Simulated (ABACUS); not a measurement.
## MnSe under changes of volume

One of the cells (20.443 Å³/atom); the others are scaled copies at fixed shape and fractional positions:

```
Se Mn
1.0
     0.00000    2.73429    2.73429
     2.73429    0.00000    2.73429
     2.73429    2.73429    0.00000
Se Mn
1 1
Direct
  0.50000 0.50000 0.50000
  0.00000 0.00000 0.00000
```

The cell is a database's computed one.

```yaml
Program: ABACUS 3.10.1
Functional: PBE
Potentials_or_basis: PseudoDojo NC SR 0.4.1 PBE standard
Cutoff: 1320 eV
Density_cutoff: 5279 eV
Basis: plane waves
k_mesh: 8 × 8 × 8
Occupations: fermi-dirac, width 0.05 eV
Spin: collinear spin, ferromagnetic start
Starting_moments: "[0.0, 4.0] μB"
```

| volume (Å³/atom) | energy over the lowest point (meV/atom) | pressure (GPa) | moment (μB per cell) |
| --- | --- | --- | --- |
| 19.216 | ? | ? | ? |
| 19.625 | 0.00 | 0.3 | 4.69 |
| 20.034 | 0.99 | -0.9 | 4.72 |
| 20.443 | 4.66 | -1.8 | 4.76 |
| 20.851 | 10.53 | -2.7 | 4.80 |
| 21.260 | 18.27 | -3.4 | 4.85 |
| 21.669 | 27.88 | -4.1 | 4.88 |

Question: What does the run at 19.216 Å³/atom give?

Answer: Energy over the lowest point 2.61 meV/atom; pressure 1.8 GPa; moment 4.67 μB per cell.

Worked out: A Birch-Murnaghan fit of order 3 (a polynomial in V^(-2/3)) to the other rows has its minimum at 19.68 Å³/atom with B0 = V·E''(V) = 55 GPa and B' = 5.5. It gives 1.90 meV/atom at 19.216 Å³/atom, against the run's 2.61, and -dE/dV = 1.4 GPa, against 1.8. A straight line through the other rows of the moment, of slope 0.0965 μB per Å³/atom, extrapolates to 4.65 μB, against the run's 4.67.

Energies are extrapolated to zero smearing.

Caveats: a cell with one magnetic atom can't hold antiferromagnetic order, which such compounds often take.

Time and hardware: 7 timed runs behind this (PBE equation of state; inputs of 2 atoms) took 38 to 49 s of wall time each (median 40 s), on 4 MPI ranks of Intel Xeon Platinum 8259CL (Skylake/Cascade Lake). Launch command: `OMP_NUM_THREADS=1 mpirun -np 4 abacus > log`. The hosts were shared with other jobs, which can slow a run.
